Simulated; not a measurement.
**Pa: pressure against volume**

One table from this session's results is given with a row withheld; the runs are named, their logs left out.

Program: an electronic-structure code. Level of theory: DFT LDA, scalar-relativistic. These are calculated values, not measurements.

## Starting point

Symmetry: I4/mmm, No. 139, tetragonal system. Conventional cell: a = 3.930 Å, b = 3.930 Å, c = 3.168 Å, α = 90.00°, β = 90.00°, γ = 90.00°. Pa (site symmetry 4/mmm) is surrounded by 10 Pa at 3.17 to 3.20 Å.

As a file:

```xyz
1
Lattice="-1.9648 1.9648 1.5841 1.9648 -1.9648 1.5841 1.9648 1.9648 -1.5841" Properties=species:S:1:pos:R:3 pbc="T T T"
Pa    0.0000    0.0000    0.0000
```

Structure from a Materials Project entry, not relaxed further.

Set-up of the first run:

Contents of input.yaml:

```yaml
crystal:
  lattice:
    - [-1.9449456841, 1.9449456841, 1.5680497091]
    - [1.9449456841, -1.9449456841, 1.5680497091]
    - [1.9449456841, 1.9449456841, -1.5680497091]
  atoms:
    - { symbol: Pa, position: [0.0, 0.0, 0.0] }
kpoints:
  mp_grid: { grid: [13, 13, 13] }
scf:
  occupations: { method: fermi_dirac, width: 0.05 }
hamiltonian:
  xc: lda
  pseudopotentials: { kind: all_electron, lapw: { basis_error: 0.001 } }
output:
  forces: true
  stress: true
  eigenvalues: true
```

Among the steps run: Volume × 0.97, LAPW; Volume × 0.97, PAW; Volume × 1.03, LAPW; Volume × 1.03, PAW; Volume × 1.06, LAPW; Volume × 1.06, PAW; Volume × 1.06, crystal datasets.

One table of the session follows, with a row left open; its other results are not shown here.

```
          method  volume (Å³/atom)  F above the lowest (meV/atom)  pressure (GPa)
            LAPW            23.727                            0.0           -3.38
            LAPW            24.460                           22.0           -6.14
            LAPW            25.194                              ?               ?
            LAPW            25.928                           99.5          -10.59
             PAW            23.727                            0.0           -3.42
             PAW            24.460                           22.2           -6.19
             PAW            25.194                           56.1           -8.56
             PAW            25.928                          100.1          -10.63
crystal datasets            24.460                              –           -6.14
crystal datasets            25.928                              –          -10.59
```

Estimate the missing values for LAPW, 25.194.

As computed: F above the lowest (meV/atom): 55.7; pressure (GPa): -8.52.

To keep in mind: Warnings in the runs' records: gradients without spin orbit, crystal datasets made.

Run times: 10 timed runs behind this took 5.5 to 51 s of wall time each (median 19 s), on one thread (processor not recorded). The program was a development build.
